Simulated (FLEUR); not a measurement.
# Si under changes of volume

One of the cells (20.165 Å³/atom); the others are scaled copies at fixed shape and fractional positions:

```
CELL_PARAMETERS angstrom
0.00000 2.72185 2.72185
2.72185 0.00000 2.72185
2.72185 2.72185 0.00000
ATOMIC_POSITIONS crystal
Si 0.50000 0.50000 0.50000
Si 0.75000 0.75000 0.75000
```

* Program: FLEUR MaX-R8.1 (later development tree)
* Functional: LDA (Wigner correlation)
* Potentials or basis: all-electron
* Basis: FLAPW
* Kmax: 4.15 1/bohr
* k mesh: 8 × 8 × 8
* Occupations: fermi-dirac, width 0.05 eV
* Spin: no spin polarisation

| volume (Å³/atom) | energy over the lowest point (meV/atom) | gap on the mesh (eV) |
| --- | --- | --- |
| 18.955 | 28.78 | 0.36 |
| 19.358 | ? | ? |
| 20.165 | 0.00 | 0.46 |
| 20.971 | 4.98 | 0.51 |
| 21.375 | 13.35 | 0.54 |

What does the run at 19.358 Å³/atom give?

Energy over the lowest point 13.65 meV/atom; gap on the mesh 0.39 eV.

Worked out: A Birch-Murnaghan fit of order 2 (a polynomial in V^(-2/3)) to the other rows has its minimum at 20.33 Å³/atom with B0 = V·E''(V) = 89 GPa. It gives 13.70 meV/atom at 19.358 Å³/atom, against the run's 13.65. A straight line through the other rows of the gap, of slope 1.49 eV per unit of ln V, gives 0.39 eV, against the run's 0.39.

Energies are extrapolated to zero smearing.

Caveats: the plane-wave cutoff is short for the semicore states, which can make moduli rough.

A mesh can miss the band edges.

Time and hardware: 5 timed runs behind this (Wigner equation of state; inputs of 2 atoms) took 9.2 to 11 s of wall time each (median 9.9 s), on one thread of Arm Neoverse V2. Launch command: `inpgen -f crystal.txt -profile fastHighL; fleur_MPI`. The hosts were shared with other jobs, which can slow a run.
